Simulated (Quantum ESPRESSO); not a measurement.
A run of Quantum ESPRESSO 7.5:

File pw.in:

```
&CONTROL
  calculation = 'scf'
  prefix = 'pwscf'
  outdir = './tmp'
  pseudo_dir = './pseudo'
  tprnfor = .true.
  tstress = .true.
  disk_io = 'low'
/
&SYSTEM
  ibrav = 0
  celldm(1) = 8
  nat = 4
  ntyp = 2
  ecutwfc = 56
  ecutrho = 448
  nbnd = 36
  occupations = 'smearing'
  smearing = 'fd'
  degauss = 0.00367493
/
&ELECTRONS
  conv_thr = 8d-10
  electron_maxstep = 120
  mixing_beta = 0.5
/
ATOMIC_SPECIES
Cu    63.5460 cu_lda_v1.2.uspp.F.UPF
Cl    35.4500 cl_lda_v1.4.uspp.F.UPF
CELL_PARAMETERS alat
  0.9236036434108   0.0000000000000   0.0000000000000
 -0.4618018217054   0.7998642182223   0.0000000000000
  0.0000000000000   0.0000000000000   1.5165052150122
ATOMIC_POSITIONS crystal
Cu     0.6666666667    0.3333333333    0.5000000000
Cu     0.3333333333    0.6666666667    0.0000000000
Cl     0.6666666667    0.3333333333    0.8850000000
Cl     0.3333333333    0.6666666667    0.3850000000
K_POINTS automatic
8 8 4 0 0 0
```

bands.in

```
&CONTROL
  calculation = 'bands'
  prefix = 'pwscf'
  outdir = './tmp'
  pseudo_dir = './pseudo'
  disk_io = 'low'
  verbosity = 'high'
/
&SYSTEM
  ibrav = 0
  celldm(1) = 8
  nat = 4
  ntyp = 2
  ecutwfc = 56
  ecutrho = 448
  nbnd = 36
  occupations = 'smearing'
  smearing = 'fd'
  degauss = 0.00367493
/
&ELECTRONS
  conv_thr = 1d-08
  electron_maxstep = 120
  mixing_beta = 0.5
  diago_full_acc = .true.
  startingwfc = 'random'
/
ATOMIC_SPECIES
Cu    63.5460 cu_lda_v1.2.uspp.F.UPF
Cl    35.4500 cl_lda_v1.4.uspp.F.UPF
CELL_PARAMETERS alat
  0.9236036434108   0.0000000000000   0.0000000000000
 -0.4618018217054   0.7998642182223   0.0000000000000
  0.0000000000000   0.0000000000000   1.5165052150122
ATOMIC_POSITIONS crystal
Cu     0.6666666667    0.3333333333    0.5000000000
Cu     0.3333333333    0.6666666667    0.0000000000
Cl     0.6666666667    0.3333333333    0.8850000000
Cl     0.3333333333    0.6666666667    0.3850000000
K_POINTS crystal
60
 0.0000000000  0.0000000000  0.0000000000 1
 0.0625000000  0.0000000000  0.0000000000 1
 0.1250000000  0.0000000000  0.0000000000 1
 0.1875000000  0.0000000000  0.0000000000 1
 0.2500000000  0.0000000000  0.0000000000 1
 0.3125000000  0.0000000000  0.0000000000 1
 0.3750000000  0.0000000000  0.0000000000 1
 0.4375000000  0.0000000000  0.0000000000 1
 0.5000000000  0.0000000000  0.0000000000 1
 0.4583333333  0.0833333333  0.0000000000 1
 0.4166666667  0.1666666667  0.0000000000 1
 0.3750000000  0.2500000000  0.0000000000 1
 0.3333333333  0.3333333333  0.0000000000 1
 0.2962962963  0.2962962963  0.0000000000 1
 0.2592592593  0.2592592593  0.0000000000 1
 0.2222222222  0.2222222222  0.0000000000 1
 0.1851851852  0.1851851852  0.0000000000 1
 0.1481481481  0.1481481481  0.0000000000 1
 0.1111111111  0.1111111111  0.0000000000 1
 0.0740740741  0.0740740741  0.0000000000 1
 0.0370370370  0.0370370370  0.0000000000 1
 0.0000000000  0.0000000000  0.0000000000 1
 0.0000000000  0.0000000000  0.1250000000 1
 0.0000000000  0.0000000000  0.2500000000 1
 0.0000000000  0.0000000000  0.3750000000 1
 0.0000000000  0.0000000000  0.5000000000 1
 0.0625000000  0.0000000000  0.5000000000 1
 0.1250000000  0.0000000000  0.5000000000 1
 0.1875000000  0.0000000000  0.5000000000 1
 0.2500000000  0.0000000000  0.5000000000 1
 0.3125000000  0.0000000000  0.5000000000 1
 0.3750000000  0.0000000000  0.5000000000 1
 0.4375000000  0.0000000000  0.5000000000 1
 0.5000000000  0.0000000000  0.5000000000 1
 0.4666666667  0.0666666667  0.5000000000 1
 0.4333333333  0.1333333333  0.5000000000 1
 0.4000000000  0.2000000000  0.5000000000 1
 0.3666666667  0.2666666667  0.5000000000 1
 0.3333333333  0.3333333333  0.5000000000 1
 0.3000000000  0.3000000000  0.5000000000 1
 0.2666666667  0.2666666667  0.5000000000 1
 0.2333333333  0.2333333333  0.5000000000 1
 0.2000000000  0.2000000000  0.5000000000 1
 0.1666666667  0.1666666667  0.5000000000 1
 0.1333333333  0.1333333333  0.5000000000 1
 0.1000000000  0.1000000000  0.5000000000 1
 0.0666666667  0.0666666667  0.5000000000 1
 0.0333333333  0.0333333333  0.5000000000 1
 0.0000000000  0.0000000000  0.5000000000 1
 0.5000000000  0.0000000000  0.5000000000 1
 0.5000000000  0.0000000000  0.3750000000 1
 0.5000000000  0.0000000000  0.2500000000 1
 0.5000000000  0.0000000000  0.1250000000 1
 0.5000000000  0.0000000000  0.0000000000 1
 0.3333333333  0.3333333333  0.0000000000 1
 0.3333333333  0.3333333333  0.1000000000 1
 0.3333333333  0.3333333333  0.2000000000 1
 0.3333333333  0.3333333333  0.3000000000 1
 0.3333333333  0.3333333333  0.4000000000 1
 0.3333333333  0.3333333333  0.5000000000 1
```

Potentials or basis: GBRV 1.5 LDA.

Run with:

```sh
$ OMP_NUM_THREADS=1 mpirun -n 2 pw.x -nk 2 -in pw.in > pw.out
$ OMP_NUM_THREADS=1 mpirun -n 2 pw.x -nk 2 -in bands.in > bands.out
```

Hardware: 2 MPI ranks on Arm Neoverse V2 (shared host).

Q: Estimate the wall time of this run.

A: It took 3.4 min on 2 MPI ranks on Arm Neoverse V2, on a shared host, peak memory 0.5 GiB a rank. Counts: scf iterations 17, k pools 2, bands 36, k points 30, g dense 91767.
